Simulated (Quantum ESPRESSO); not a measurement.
# CuPd (Skaergaardite) (Pm-3m) in Quantum ESPRESSO: further runs, part 2 of 2

Quantum ESPRESSO 7.5. The steps go on from the part before.

### 3 Single point, LDA, 12.54 Å³/atom

The input, pw.in:

```
&CONTROL
  calculation = 'scf'
  prefix = 'pwscf'
  outdir = './tmp'
  pseudo_dir = './pseudo'
  tprnfor = .true.
  tstress = .true.
  disk_io = 'nowf'
/
&SYSTEM
  ibrav = 0
  nat = 2
  ntyp = 2
  ecutwfc = 56
  ecutrho = 448
  nbnd = 25
  occupations = 'smearing'
  smearing = 'fd'
  degauss = 0.00367493
/
&ELECTRONS
  conv_thr = 4d-10
  electron_maxstep = 120
  mixing_beta = 0.5
/
ATOMIC_SPECIES
Pd   106.4200 pd_lda_v1.4.uspp.F.UPF
Cu    63.5460 cu_lda_v1.2.uspp.F.UPF
CELL_PARAMETERS angstrom
   2.9270032928    0.0000000000    0.0000000000
   0.0000000000    2.9270032928    0.0000000000
   0.0000000000    0.0000000000    2.9270032928
ATOMIC_POSITIONS crystal
Pd     0.5000000000    0.5000000000    0.5000000000
Cu     0.0000000000    0.0000000000    0.0000000000
K_POINTS automatic
9 9 9 0 0 0
```

Potentials or basis: GBRV 1.5 LDA.

Started as:

```sh
OMP_NUM_THREADS=1 mpirun -n 2 pw.x -nk 2 -in pw.in > pw.out
```

pw.out:

```text
This program is part of the open-source Quantum ESPRESSO suite
     for quantum simulation of materials; please cite
[... 6 lines left out ...]
     using ibrav=0 with symmetry is DISCOURAGED, use correct ibrav instead

     K-points division:     npool     =       2
     Subspace diagonalization in iterative solution of the eigenvalue problem:
     a serial algorithm will be used

     G-vector sticks info
     --------------------
     sticks:   dense  smooth     PW     G-vecs:    dense   smooth      PW
     Sum        1093     553    177                27201     9627    1743

     Using Slab Decomposition

     bravais-lattice index     =            0
     lattice parameter (alat)  =       5.5312  a.u.
     unit-cell volume          =     169.2257 (a.u.)^3
     number of atoms/cell      =            2
     number of atomic types    =            2
     number of electrons       =        35.00
     number of Kohn-Sham states=           25
     kinetic-energy cutoff     =      56.0000  Ry
     charge density cutoff     =     448.0000  Ry
     scf convergence threshold =      4.0E-10
     mixing beta               =       0.5000
     number of iterations used =            8  plain     mixing
     Exchange-correlation= SLA  PZ   NOGX NOGC
                           (   1   1   0   0   0   0   0)

     celldm(1)=   5.531235  celldm(2)=   0.000000  celldm(3)=   0.000000
     celldm(4)=   0.000000  celldm(5)=   0.000000  celldm(6)=   0.000000

     crystal axes: (cart. coord. in units of alat)
               a(1) = (   1.000000   0.000000   0.000000 )
[... 89 lines left out ...]

     Initial potential from superposition of free atoms

     starting charge      33.5000, renormalised to      35.0000

     negative rho (up, down):  7.328E-02 0.000E+00
     Starting wfcs are   25 randomized atomic wfcs

     Self-consistent Calculation

     iteration #  1     ecut=    56.00 Ry     beta= 0.50
     Davidson diagonalization with overlap
     ethr =  1.00E-02,  avg # of iterations =  4.5

     negative rho (up, down):  7.203E-02 0.000E+00
[... 85 lines left out ...]
     iteration # 11     ecut=    56.00 Ry     beta= 0.50
     Davidson diagonalization with overlap
     ethr =  4.44E-12,  avg # of iterations =  2.0

     negative rho (up, down):  7.374E-02 0.000E+00

     End of self-consistent calculation

          k = 0.0000 0.0000 0.0000 (  1213 PWs)   bands (ev):

   -92.8477 -50.6887 -50.6887 -50.6887 -31.4065 -31.4065 -31.4065   9.8209
    13.1701  13.1701  15.4715  15.4715  15.4715  16.9386  16.9386  18.0334
    18.0334  18.0334  27.3121  27.3121  27.3121  34.8928  34.8928  36.0055
    41.1549
[... 234 lines left out ...]
   -92.8459 -50.6978 -50.6978 -50.6978 -31.4987 -31.4987 -31.4987  13.7805
    13.9215  13.9215  15.2547  15.2547  15.2672  16.8013  16.8013  17.8788
    17.8788  24.2790  25.2184  26.0126  26.0126  28.5929  28.5929  28.9718
    31.0110

     the Fermi energy is    18.1375 ev

!    total energy              =    -602.36612420 Ry
     estimated scf accuracy    <          6.0E-11 Ry
     smearing contrib. (-TS)   =      -0.00099692 Ry
     internal energy E=F+TS    =    -602.36512728 Ry

     The total energy is F=E-TS. E is the sum of the following terms:
     one-electron contribution =    -310.22088347 Ry
     hartree contribution      =     181.99202957 Ry
     xc contribution           =     -69.49069589 Ry
     ewald contribution        =    -404.64557749 Ry

     convergence has been achieved in  11 iterations

     negative rho (up, down):  7.374E-02 0.000E+00

     Forces acting on atoms (cartesian axes, Ry/au):

     atom    1 type  1   force =     0.00000000    0.00000000    0.00000000
     atom    2 type  2   force =     0.00000000    0.00000000    0.00000000

     Total force =     0.000000     Total SCF correction =     0.000000

     Computing stress (Cartesian axis) and pressure

     negative rho (up, down):  7.374E-02 0.000E+00
          total   stress  (Ry/bohr**3)                   (kbar)     P=       12.06
   0.00008199   0.00000000   0.00000000           12.06        0.00        0.00
   0.00000000   0.00008199   0.00000000            0.00       12.06        0.00
   0.00000000   0.00000000   0.00008199            0.00        0.00       12.06

=------------------------------------------------------------------------------=
   JOB DONE.
=------------------------------------------------------------------------------=
```

Wall time 12 s (2 MPI ranks of Arm Neoverse V2, shared host); peak memory 0.2 GiB.

What came out:

- Free energy: -8195.6086 eV
- Pressure: 1.2 GPa
- Band gap on the k mesh: none (metal or under the smearing width)

### 4 Single point, LDA, 12.81 Å³/atom

pw.in, as its differences from that of step 3:

```diff
@@ -29,5 +29,5 @@
 CELL_PARAMETERS angstrom
-   2.9270032928    0.0000000000    0.0000000000
-   0.0000000000    2.9270032928    0.0000000000
-   0.0000000000    0.0000000000    2.9270032928
+   2.9476166712    0.0000000000    0.0000000000
+   0.0000000000    2.9476166712    0.0000000000
+   0.0000000000    0.0000000000    2.9476166712
 ATOMIC_POSITIONS crystal
```

Started as:

```sh
OMP_NUM_THREADS=1 mpirun -n 2 pw.x -nk 2 -in pw.in > pw.out
```

It took 12 s on 2 MPI ranks of Arm Neoverse V2, shared host; peak memory 0.2 GiB.

The run converged. Its results:

- Free energy: -8195.6063 eV
- Pressure: -3.1 GPa
- Band gap on the k mesh: none (metal or under the smearing width)

### 5 Single point, LDA, 13.07 Å³/atom

pw.in, as its differences from that of step 4:

```diff
@@ -29,5 +29,5 @@
 CELL_PARAMETERS angstrom
-   2.9476166712    0.0000000000    0.0000000000
-   0.0000000000    2.9476166712    0.0000000000
-   0.0000000000    0.0000000000    2.9476166712
+   2.9679457045    0.0000000000    0.0000000000
+   0.0000000000    2.9679457045    0.0000000000
+   0.0000000000    0.0000000000    2.9679457045
 ATOMIC_POSITIONS crystal
```

Started as:

```sh
OMP_NUM_THREADS=1 mpirun -n 2 pw.x -nk 2 -in pw.in > pw.out
```

Run time: 12 s. Hardware: 2 MPI ranks of Arm Neoverse V2, shared host; peak memory 0.2 GiB.

The run converged. Its results:

| Property | Result |
| --- | --- |
| Free energy | -8195.5905 eV |
| Pressure | -6.9 GPa |
| Band gap on the k mesh | none (metal or under the smearing width) |

### 6 Single point, LDA, 13.34 Å³/atom

pw.in, as its differences from that of step 5:

```diff
@@ -29,5 +29,5 @@
 CELL_PARAMETERS angstrom
-   2.9679457045    0.0000000000    0.0000000000
-   0.0000000000    2.9679457045    0.0000000000
-   0.0000000000    0.0000000000    2.9679457045
+   2.9880000000    0.0000000000    0.0000000000
+   0.0000000000    2.9880000000    0.0000000000
+   0.0000000000    0.0000000000    2.9880000000
 ATOMIC_POSITIONS crystal
```

Potentials or basis: GBRV 1.5 LDA.

Started as:

```sh
OMP_NUM_THREADS=1 mpirun -n 2 pw.x -nk 2 -in pw.in > pw.out
```

It took 12 s on 2 MPI ranks of Arm Neoverse V2, shared host; peak memory 0.2 GiB.

Results (log left out):

* Free energy: -8195.5631 eV
* Pressure: -10.2 GPa
* Band gap on the k mesh: none (metal or under the smearing width)

### 7 Single point, LDA, 13.61 Å³/atom

pw.in, as its differences from that of step 6:

```diff
@@ -29,5 +29,5 @@
 CELL_PARAMETERS angstrom
-   2.9880000000    0.0000000000    0.0000000000
-   0.0000000000    2.9880000000    0.0000000000
-   0.0000000000    0.0000000000    2.9880000000
+   3.0077886562    0.0000000000    0.0000000000
+   0.0000000000    3.0077886562    0.0000000000
+   0.0000000000    0.0000000000    3.0077886562
 ATOMIC_POSITIONS crystal
```

Started as:

```sh
OMP_NUM_THREADS=1 mpirun -n 2 pw.x -nk 2 -in pw.in > pw.out
```

Wall time 12 s (2 MPI ranks of Arm Neoverse V2, shared host); peak memory 0.22 GiB.

Results (log left out):

| Quantity | Value |
| --- | --- |
| Free energy | -8195.5253 eV |
| Pressure | -13.1 GPa |
| Band gap on the k mesh | none (metal or under the smearing width) |

### 8 Single point, LDA, 13.87 Å³/atom

pw.in, as its differences from that of step 7:

```diff
@@ -29,5 +29,5 @@
 CELL_PARAMETERS angstrom
-   3.0077886562    0.0000000000    0.0000000000
-   0.0000000000    3.0077886562    0.0000000000
-   0.0000000000    0.0000000000    3.0077886562
+   3.0273202986    0.0000000000    0.0000000000
+   0.0000000000    3.0273202986    0.0000000000
+   0.0000000000    0.0000000000    3.0273202986
 ATOMIC_POSITIONS crystal
```

Started as:

```sh
OMP_NUM_THREADS=1 mpirun -n 2 pw.x -nk 2 -in pw.in > pw.out
```

Run time: 12 s. Hardware: 2 MPI ranks of Arm Neoverse V2, shared host; peak memory 0.22 GiB.

It converged, with:

```yaml
Free_energy: -8195.4785 eV
Pressure: -15.5 GPa
Band_gap_on_the_k_mesh: none (metal or under the smearing width)
```

### 9 Single point, LDA, 14.14 Å³/atom

pw.in, as its differences from that of step 8:

```diff
@@ -29,5 +29,5 @@
 CELL_PARAMETERS angstrom
-   3.0273202986    0.0000000000    0.0000000000
-   0.0000000000    3.0273202986    0.0000000000
-   0.0000000000    0.0000000000    3.0273202986
+   3.0466031134    0.0000000000    0.0000000000
+   0.0000000000    3.0466031134    0.0000000000
+   0.0000000000    0.0000000000    3.0466031134
 ATOMIC_POSITIONS crystal
```

Potentials or basis: GBRV 1.5 LDA.

Started as:

```sh
OMP_NUM_THREADS=1 mpirun -n 2 pw.x -nk 2 -in pw.in > pw.out
```

Wall time 12 s (2 MPI ranks of Arm Neoverse V2, shared host); peak memory 0.22 GiB.

The run converged. Its results:

```
Free energy            : -8195.4241 eV
Pressure               : -17.7 GPa
Band gap on the k mesh : none (metal or under the smearing width)
```

### 10 Equation of state, LDA

Potentials or basis: GBRV 1.5 LDA.

This step only gathers the single runs of the series.

Results:

- Equilibrium volume: 12.63 Å³/atom
- Bulk modulus: 208 GPa
- Pressure derivative of the bulk modulus: 5.3

Energy against volume, from the lowest point:
| volume (Å³/atom) | energy (meV/atom) |
| --- | --- |
| 12.538 | 0.00 |
| 12.805 | 1.18 |
| 13.072 | 9.07 |
| 13.339 | 22.75 |
| 13.605 | 41.64 |
| 13.872 | 65.05 |
| 14.139 | 92.27 |

LDA usually gives volumes a few per cent too small. Zero-point motion and thermal expansion aren't in these numbers.
